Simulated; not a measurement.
# Sr3V2O8: gradients and densities at the nuclei, part 2 of 2

What field gradients would nuclear probes meet in Sr3V2O8? The gradients are computed first, then checked by further runs. The cell is a computed entry of the Materials Project. Planned: a single point, then r2SCAN.

DFT, PBE, plane-wave PAW, default files, scalar-relativistic, as far as a step names no other. Earlier steps stand in the parts before.

### Step 3. Functional r2SCAN

Input file input.yaml:

```yaml
crystal:
  lattice:
    - [2.8097642409, 1.6222181408, 6.7220071036]
    - [-2.8097642409, 1.6222181408, 6.7220071036]
    - [0.0, -3.2444362817, 6.7220071036]
  atoms:
    - { symbol: Sr, position: [0.79815518, 0.79815518, 0.79815518] }
    - { symbol: Sr, position: [0.20184482, 0.20184482, 0.20184482] }
    - { symbol: Sr, position: [0.0, 0.0, 0.0] }
    - { symbol: V, position: [0.5939438, 0.5939438, 0.5939438] }
    - { symbol: V, position: [0.4060562, 0.4060562, 0.4060562] }
    - { symbol: O, position: [0.73155248, 0.23228685, 0.73155248] }
    - { symbol: O, position: [0.23228685, 0.73155248, 0.73155248] }
    - { symbol: O, position: [0.73155248, 0.73155248, 0.23228685] }
    - { symbol: O, position: [0.26844752, 0.76771315, 0.26844752] }
    - { symbol: O, position: [0.76771315, 0.26844752, 0.26844752] }
    - { symbol: O, position: [0.3216285, 0.3216285, 0.3216285] }
    - { symbol: O, position: [0.6783715, 0.6783715, 0.6783715] }
    - { symbol: O, position: [0.26844752, 0.26844752, 0.76771315] }
kpoints:
  mp_grid: { grid: [5, 5, 5] }
scf:
  occupations: { method: fermi_dirac, width: 0.02 }
hamiltonian:
  xc: r2scan
  pseudopotentials: { kind: paw }
output:
  forces: true
  stress: true
  populations: true
  efg:
    quadrupole_moments_barn: { Sr: 0.305, V: -0.052, O: -0.02558 }
    contact_densities: true
  write_density: true
  write_potential: true
  elf: true
  volumetric_format: npy
```

Run with:

```
$ dft run input.yaml --threads 1 --pin off --max-ram 2560MiB --backend cpu --events-out ev --progress --plain --runs-dir out
```

The log of the run:

```text
Warning: RAYON_NUM_THREADS=1 ignored (pool sized by the plan → 1); use --threads N
Sr: output.efg is read without spin–orbit coupling, which moves field gradients at and beside such atoms by some per cent and up to a factor of two; PAW files take it under magnetization.noncollinear and magnetization.spin_orbit
Engine: dft, aarch64-unknown-linux-gnu
Pseudopotentials: kind: paw
Pseudopotential: Sr, paw, valence charge 10, recommended cutoff 500 eV (meta_gga), Sr.paw
Pseudopotential: V, paw, valence charge 13, recommended cutoff 500 eV (meta_gga), V.paw
Pseudopotential: O, paw, valence charge 6, recommended cutoff 500 eV (meta_gga), O.paw
Functional definition: r2SCAN
  parameter k0 = 0.174
  parameter k1 = 0.065
  parameter a1 = 4.9479
  exchange = r2scan_x(k0 = k0, k1 = k1, a1 = a1)
  correlation = r2scan_c
Crystal: 13 atoms, lattice volume = 183.835 Å³
Basis set: ecut = 500 eV, 4657 PW (Γ), exchange–correlation on 240×240×240 points (64 copies of the dense FFT grid, shifted against one another)
Bands: 65, of which v1, the nominal top of the filled ones, is band 52 counted from 1 (51 counted from 0)
Symmetry: 12 space group operations
Space group: R-3m (ITA 166), of the structure as read, at distance tolerance 5.7e-5 Å
k-points: 19 of 125
Non-local potential: Sr, projectors of the file, l = 0: 3, l = 1: 2, l = 2: 2
Non-local potential: V, projectors of the file, l = 0: 3, l = 1: 2, l = 2: 3, l = 3: 1
Non-local potential: O, projectors of the file, l = 0: 2, l = 1: 2, l = 2: 1
PAW form: soft (Blöchl's): semilocal exchange-correlation on the pseudo side does not see the compensation charge
PAW frozen core: Sr, regenerated for the run's functional (the file was generated under x = pbe(κ = 0.804, μ = 0.2195149727645171), c = pbe(β = 0.06672455060314922))
PAW frozen core: V, regenerated for the run's functional (the file was generated under x = pbe(κ = 0.804, μ = 0.2195149727645171), c = pbe(β = 0.06672455060314922))
PAW frozen core: O, regenerated for the run's functional (the file was generated under x = pbe(κ = 0.804, μ = 0.2195149727645171), c = pbe(β = 0.06672455060314922))
PAW one-centre angular grid: Sr, 302 points (default); XC on 160 Gauss nodes
PAW one-centre angular grid: V, 590 points (default); XC on 160 Gauss nodes
PAW one-centre angular grid: O, 302 points (default); XC on 160 Gauss nodes
Initial density: superposition of atomic densities (neutral atoms: chi_scale 0, normalization atom), corrected by the library's trained network
Initial wavefunctions: pseudopotential atomic-orbital guess
Functional: x = r2scan, c = r2scan; τ floored in thin density (d = 2e-4 eV/Å³)
SCF iter   1: F=—  HF=-21067.806221 eV  |F-HF|=—  |Δ(HF+E_count)|=         —  Δρ=2.13e-2  dr2=1.04e0  dr2_τ=6.80e-1  ethr=1.77e-3  ⟨swp⟩=9.1  Hψ=6100  notcnv=0  defer=9
preconditioner: auto → Resta (q_TF=auto, 2.481 Å⁻¹)  ε∞=4.3  [insulator: Δε(μ)=4.477 eV  Ē_g=13.633 eV  σ=0.020 eV  W_gap=1.00  n_scr=46 (ndim 8)  ℏωp=24.8 eV  f_vac=0.000  D(μ)=0.00/eV (n_scr^D=0)  ε∞_Penn≈4.3]
SCF iter   2: F=—  HF=-21068.089107 eV  |F-HF|=—  |Δ(HF+E_count)|=   2.83e-1  Δρ=2.17e-2  dr2=9.10e-1  dr2_τ=8.99e-2  ethr=1.00e-3  ⟨swp⟩=3.0  Hψ=2527  notcnv=0  defer=171
SCF iter   3: F=—  HF=-21067.976814 eV  |F-HF|=—  |Δ(HF+E_count)|=   1.12e-1  Δρ=3.69e-3  dr2=1.74e-2  dr2_τ=1.26e-3  ethr=8.75e-4  ⟨swp⟩=2.0  Hψ=1596  notcnv=0  defer=171
SCF iter   4: F=—  HF=-21067.979241 eV  |F-HF|=—  |Δ(HF+E_count)|=   2.43e-3  Δρ=3.85e-3  dr2=3.28e-2  dr2_τ=1.49e-3  ethr=1.68e-5  ⟨swp⟩=2.2  Hψ=2133  notcnv=0  defer=171
SCF iter   5: F=—  HF=-21067.975392 eV  |F-HF|=—  |Δ(HF+E_count)|=   3.85e-3  Δρ=8.60e-4  dr2=1.51e-3  dr2_τ=7.57e-5  ethr=1.68e-5  ⟨swp⟩=2.0  Hψ=1596  notcnv=0  defer=171
SCF iter   6: F=—  HF=-21067.975243 eV  |F-HF|=—  |Δ(HF+E_count)|=   1.49e-4  Δρ=1.89e-4  dr2=6.58e-5  dr2_τ=8.07e-6  ethr=1.45e-6  ⟨swp⟩=2.0  Hψ=1512  notcnv=0  defer=171
SCF iter   7: F=—  HF=-21067.975212 eV  |F-HF|=—  |Δ(HF+E_count)|=   3.16e-5  Δρ=1.42e-4  dr2=4.53e-5  dr2_τ=1.66e-6  ethr=6.32e-8  ⟨swp⟩=2.7  Hψ=1869  notcnv=0  defer=171
SCF iter   8: F=—  HF=-21067.975207 eV  |F-HF|=—  |Δ(HF+E_count)|=   4.97e-6  Δρ=2.32e-5  dr2=1.23e-6  dr2_τ=6.12e-8  ethr=4.36e-8  ⟨swp⟩=2.0  Hψ=1357  notcnv=0  defer=171
SCF iter   9: F=-21067.975206 eV  HF=-21067.975207 eV  |F-HF|=6.65e-8  |Δ(HF+E_count)|=   1.47e-8  Δρ=6.31e-6  dr2=8.49e-8  dr2_τ=3.04e-9  ethr=9.62e-11  ⟨swp⟩=15.9  Hψ=10597  notcnv=0
SCF 1 converged in 9 iterations: F = -21067.975206 eV  dr2 = 8.49e-8
SCF converged after 9 iterations
Free energy (F): -21067.975206 eV
Harris-Foulkes:  -21067.975207 eV  (|F-HF|=6.65e-8)
Internal energy: -21067.975206 eV  (E = F + TS)
E sigma→0 (E₀):  -21067.975206 eV
Fermi energy:    8.408770 eV
--- Per-component energies (eV) ---
  E_band       = -879.683183
  E_kinetic    = 2820.842384
  E_local      = -7703.827617  (includes V_loc(G=0)·N_el)
  E_nonlocal   = 879.411594
  E_hartree    = 2793.919175
  E_xc         = -1336.011812
  E_vxc        = -1756.269499  (∫ρ·V_xc dr)
  E_paw        = -11661.462222  (= ΣΔE_a)
  E_vpaw       = -817.257494  (= ΣTr[D̂ρ^β])
  E_aug_tail   = 0.008720  (compensation charges beyond the density's cutoff)
  E_vtau       = 109.578684  (kinetic-family band-sum trace: ∫τ·v_τ [+ j·A + Jᵃ·Aᵃ] dr)
  E_ewald      = -6859.630229
  E_core_change = -1.225199  (= ΣΔE_core)
  E_smearing   = -0.000000  (= −TS)
  E_closure    = -0.000000  (closes the sum)
  Σ components = -21067.975206   (vs F -21067.975206, Δ=0.00e0)
--- Forces (eV/Å), atoms counted from 1 ---
  atom   1  Sr     0.00000000     0.00000000    -0.01080770
  atom   2  Sr     0.00000000    -0.00000000     0.01080770
  atom   3  Sr     0.00000000    -0.00000000     0.00000000
  atom   4  V      0.00000000    -0.00000000     0.06248941
  atom   5  V      0.00000000     0.00000000    -0.06248941
  atom   6  O     -0.27928449     0.16124497     0.11571235
  atom   7  O      0.27928449     0.16124497     0.11571235
  atom   8  O      0.00000000    -0.32248995     0.11571235
  atom   9  O      0.27928449    -0.16124497    -0.11571235
  atom  10  O     -0.27928449    -0.16124497    -0.11571235
  atom  11  O      0.00000000    -0.00000000     0.39756075
  atom  12  O     -0.00000000     0.00000000    -0.39756075
  atom  13  O      0.00000000     0.32248995    -0.11571235
  max |Σ_I F_I| component: 8.33e-17 eV/Å
--- Stress (GPa, compression-positive) ---
       -1.440188       0.000000      -0.000000
        0.000000      -1.440188       0.000000
       -0.000000       0.000000      -1.786203
  P = ⅓ Tr σ = -1.5555 GPa (-15.555 kbar)
--- PAW observables at the nuclei: V_zz in 10²¹ V/m², potentials from the cell's mean, atoms counted from 1 ---
  atom   1  Sr V_zz =   -10.103151   η = 0.0000   by run symmetry: allowed   C_q = -74.5094 MHz
            electrostatic potential = -5509.281420 V   contact ρ = 400754.557906 e/Å³
  atom   2  Sr V_zz =   -10.103151   η = 0.0000   by run symmetry: allowed   C_q = -74.5094 MHz
            electrostatic potential = -5509.281420 V   contact ρ = 400754.557906 e/Å³
  atom   3  Sr V_zz =   -12.158864   η = 0.0000   by run symmetry: allowed   C_q = -89.6700 MHz
            electrostatic potential = -5509.266892 V   contact ρ = 400753.746325 e/Å³
  atom   4  V  V_zz =    -0.813124   η = 0.0000   by run symmetry: allowed   C_q = +1.0224 MHz
            electrostatic potential = -2688.391214 V   contact ρ = 65952.110749 e/Å³
  atom   5  V  V_zz =    -0.813124   η = 0.0000   by run symmetry: allowed   C_q = +1.0224 MHz
            electrostatic potential = -2688.391214 V   contact ρ = 65952.110749 e/Å³
  atom   6  O  V_zz =    -1.945296   η = 0.3395   by run symmetry: allowed   C_q = +1.2032 MHz
            electrostatic potential = -623.783702 V   contact ρ = 2153.374256 e/Å³
  atom   7  O  V_zz =    -1.945296   η = 0.3395   by run symmetry: allowed   C_q = +1.2032 MHz
            electrostatic potential = -623.783702 V   contact ρ = 2153.374256 e/Å³
  atom   8  O  V_zz =    -1.945296   η = 0.3395   by run symmetry: allowed   C_q = +1.2032 MHz
            electrostatic potential = -623.783702 V   contact ρ = 2153.374256 e/Å³
  atom   9  O  V_zz =    -1.945296   η = 0.3395   by run symmetry: allowed   C_q = +1.2032 MHz
            electrostatic potential = -623.783702 V   contact ρ = 2153.374256 e/Å³
  atom  10  O  V_zz =    -1.945296   η = 0.3395   by run symmetry: allowed   C_q = +1.2032 MHz
            electrostatic potential = -623.783702 V   contact ρ = 2153.374256 e/Å³
  atom  11  O  V_zz =    +0.901767   η = 0.0000   by run symmetry: allowed   C_q = -0.5578 MHz
            electrostatic potential = -623.865116 V   contact ρ = 2153.795436 e/Å³
  atom  12  O  V_zz =    +0.901767   η = 0.0000   by run symmetry: allowed   C_q = -0.5578 MHz
            electrostatic potential = -623.865116 V   contact ρ = 2153.795436 e/Å³
  atom  13  O  V_zz =    -1.945296   η = 0.3395   by run symmetry: allowed   C_q = +1.2032 MHz
            electrostatic potential = -623.783702 V   contact ρ = 2153.374256 e/Å³
--- Band table (eV; the first three rows and the last of 19) ---
  k-point 0: bands = ["-59.4058", "-59.4056", "-32.2300", "-32.2300", "-32.2298", "-32.2298", "-32.2147", "-32.2086", "-26.8434", "-26.7589", "-26.7377", "-11.1423", "-11.0296", "-10.4784", "-10.4347", "-10.4347", "-10.3039", "-10.2642", "-10.2642", "-8.3939", "-8.3939", "-8.2400", "-8.2400", "-7.9676", "-7.9676", "-7.9126", "-7.9002", "-7.5229", "3.0927", "3.4273", "3.4273", "3.4449", "3.5545", "3.5719", "3.5719", "3.9305", "3.9305", "4.0376", "4.0763", "4.0763", "4.5632", "4.5632", "4.6040", "5.1087", "5.1087", "5.3862", "5.9373", "5.9373", "6.0577", "6.0577", "6.1124", "6.3787", "10.6698", "10.6698", "10.6735", "10.6735", "11.9757", "12.3894", "12.3894", "12.5090", "12.5229", "12.5229", "12.5807", "14.0024", "14.0024"]
  k-point 1: bands = ["-59.4058", "-59.4056", "-32.2303", "-32.2300", "-32.2298", "-32.2296", "-32.2145", "-32.2088", "-26.8359", "-26.7656", "-26.7379", "-11.1075", "-11.0462", "-10.5915", "-10.4603", "-10.3910", "-10.3773", "-10.2723", "-10.2218", "-8.3458", "-8.3328", "-8.2098", "-8.2040", "-7.9900", "-7.9794", "-7.8990", "-7.8622", "-7.5346", "3.0197", "3.1789", "3.3297", "3.4138", "3.4294", "3.6156", "3.8017", "3.8954", "3.9760", "4.0709", "4.1282", "4.2747", "4.5309", "4.5755", "4.6907", "5.0612", "5.1588", "5.3940", "5.7878", "5.9631", "5.9911", "6.0245", "6.0911", "6.2189", "10.5856", "10.7081", "10.7403", "10.8006", "12.0749", "12.1539", "12.2756", "12.3224", "12.5304", "12.5326", "13.0031", "14.0761", "14.1553"]
  k-point 2: bands = ["-59.4058", "-59.4056", "-32.2307", "-32.2300", "-32.2299", "-32.2296", "-32.2142", "-32.2090", "-26.8187", "-26.7814", "-26.7383", "-11.1404", "-10.9313", "-10.7291", "-10.5200", "-10.4984", "-10.3112", "-10.2870", "-10.2366", "-8.2490", "-8.2439", "-8.1625", "-8.1169", "-8.0449", "-8.0060", "-7.8548", "-7.8268", "-7.5594", "2.9243", "3.0208", "3.2725", "3.3035", "3.4463", "3.6044", "3.6090", "3.8984", "3.9268", "4.0790", "4.2348", "4.4534", "4.7325", "4.7771", "4.9231", "4.9842", "5.2682", "5.3472", "5.4006", "5.8409", "5.8701", "6.0119", "6.0879", "6.1516", "10.4326", "10.7980", "10.8592", "10.9759", "11.8159", "11.9779", "12.1099", "12.2009", "12.4585", "12.5118", "14.0788", "14.2732", "14.4954"]
  k-point 18: bands = ["-59.4058", "-59.4056", "-32.2306", "-32.2305", "-32.2294", "-32.2293", "-32.2134", "-32.2099", "-26.8339", "-26.7659", "-26.7395", "-11.1869", "-11.1153", "-10.5386", "-10.4582", "-10.3391", "-10.2977", "-10.2765", "-10.1882", "-8.3688", "-8.3256", "-8.1363", "-8.1099", "-8.0642", "-8.0466", "-7.9384", "-7.7542", "-7.7027", "3.0070", "3.2127", "3.4065", "3.5073", "3.5446", "3.6051", "3.6771", "3.7505", "3.7759", "4.0887", "4.1335", "4.3499", "4.5348", "4.5399", "4.6318", "4.9380", "5.0872", "5.4935", "5.8801", "5.9795", "5.9797", "6.1672", "6.2516", "6.3722", "10.5869", "10.6776", "10.7223", "10.7663", "11.8925", "11.9357", "12.2203", "12.3265", "12.4389", "12.6015", "13.6685", "14.1151", "14.1840"]
--- Löwdin populations: 13 sites ---
  site symbol       q [e]
     0     Sr      8.2632
     1     Sr      8.2632
     2     Sr      8.2461
     3      V     11.6595
     4      V     11.6595
     5      O      6.8981
     6      O      6.8981
     7      O      6.8981
     8      O      6.8981
     9      O      6.8981
    10      O      6.8527
    11      O      6.8527
    12      O      6.8981
  spilling = 0.007829 (of n_electrons = 104.000000)
```

It took 48 s on 1 thread of Arm Neoverse V2, shared host; peak memory 1.5 GiB.

State: gap on the mesh 4.05 eV, largest force 0.398 eV/Å, pressure -1.6 GPa.

What changed since step 2 (V_zz in 10²¹ V/m²):

| site | atoms | V_zz, PBE | V_zz, r2SCAN | η, PBE | η, r2SCAN |
| --- | --- | --- | --- | --- | --- |
| Sr1 | 1, 2 | -9.77 | -10.10 | 0.00 | 0.00 |
| Sr3 | 3 | -11.77 | -12.16 | 0.00 | 0.00 |
| V | 4, 5 | -0.82 | -0.81 | 0.00 | 0.00 |
| O6 | 6, 7, 8, … | -1.80 | -1.95 | 0.17 | 0.34 |
| O11 | 11, 12 | 0.76 | 0.90 | 0.00 | 0.00 |

The sizes of the gradients above 0.15 moved by 3 % in the median, 19 % at the site that moves most (small gradients counted from 0.15; O11, 0.76 to 0.90). The cutoff follows the datasets, from 420 to 500 eV.

The maps below are laid out on this run's own conventional cell (a, b, c = 5.620, 5.620, 20.166 Å).

Density in a lattice plane of the grid's cell (edges 5.62 and 20.17 Å, at 0.000 of the third edge), which holds Sr and V and O.

Ten even steps from ' ' (0.03 e/Å³) to '@' (15.10 e/Å³):
```
            
            
            
      ..    
      --    
::          
..          
@@          
            
            
            
@@          
..          
::          
      --    
      ..    
            
            
            
            
```
Columns run along the first of these edges and rows up along the second, over one cell in 6 and 20 even steps from the bottom left corner. Atoms in the plane (fractional): Sr at (1.00, 0.80), Sr at (0.00, 0.20), Sr at (0.00, 0.00), V at (1.00, 0.59), V at (1.00, 0.41), O at (0.50, 0.23), O at (1.00, 0.32), O at (1.00, 0.68), O at (0.50, 0.77).

ELF in the same plane.

Ten even steps from '0' (0.00) to '9' (0.83):
```
801010
078087
701010
094949
617771
970107
850005
815051
267076
000000
267076
815051
850005
970107
617771
094949
701010
078087
801010
090009
```
Columns run along the first of these edges and rows up along the second, over one cell in 6 and 20 even steps from the bottom left corner. Atoms in the plane (fractional): Sr at (1.00, 0.80), Sr at (0.00, 0.20), Sr at (0.00, 0.00), V at (1.00, 0.59), V at (1.00, 0.41), O at (0.50, 0.23), O at (1.00, 0.32), O at (1.00, 0.68), O at (0.50, 0.77).

Both are smooth fields of the valence electrons: close to the nuclei they are not physical.

The highest ELF values outside the cores: 0.85 in the shell around O, 0.6 Å from O; 0.85 beside O, off the lines to its neighbours, 0.7 Å from O.

### Step 4. Spectra that follow from step 2

⁸⁷Sr (I = 9/2, Q = 305.0 mb) at 28.2 T, Larmor frequency 52.2 MHz. Second-order quadrupolar shifts of the central transition; chemical shifts are not computed, so all sites share one zero.

| site | count | C_Q (MHz) | η | ν_Q (MHz) | δ_QIS (ppm) |
| --- | --- | --- | --- | --- | --- |
| Sr1 | 2 | -72.1 | 0.00 | 3.00 | -2647.7 |
| Sr3 | 1 | -86.8 | 0.00 | 3.62 | -3839.6 |

⁸⁷Sr central transition, static powder:

kHz, intensity and a bar:
```
   -718.0          1 
   -650.7         37 ###########
   -583.4         21 ######
   -516.1         17 #####
   -448.9        100 ##############################
   -381.6         65 ####################
   -314.3         51 ###############
   -247.1         45 #############
   -179.8         42 ############
   -112.5         40 ############
    -45.2         40 ############
     22.0         33 ##########
     89.3         35 ##########
    156.6         42 #############
    223.8         72 ######################
    291.1         30 #########
    358.4         26 ########
    425.7          1
```

### Step 5. What came out

What follows sums up all 2 parts.

| quantity | value |
| --- | --- |
| state (step 2) | gap on the mesh 3.67 eV, largest force 0.096 eV/Å, pressure 2.0 GPa |
| V_zz by site, step 2 (10²¹ V/m²) | Sr1 -9.77, Sr3 -11.77, V -0.82, O6 -1.80, O11 0.76 |
| largest C_Q in size, step 2 | 86.8 MHz, ⁸⁷Sr at Sr3 |
| step 3 (functional r2SCAN) against step 2 | 3 % in the median, 19 % at the site that moves most (small gradients counted from 0.15; O11, 0.76 to 0.90) |

**Reading.** Site Sr3 (6 O at 2.61 Å) carries the largest gradient. Between PBE and r2SCAN the gradients differ by up to 19 % at the worst site (3 % in the median). At 28.2 T the ⁸⁷Sr line of the largest coupling listed spans about 1000 kHz, too broad for magic-angle spinning to narrow; it calls for wide-line methods. The program warns that gradients near heavy atoms lack spin–orbit coupling.

The gaps are Kohn-Sham values of a semilocal functional, not quasiparticle or optical gaps. Such gaps usually fall short of the measured ones.
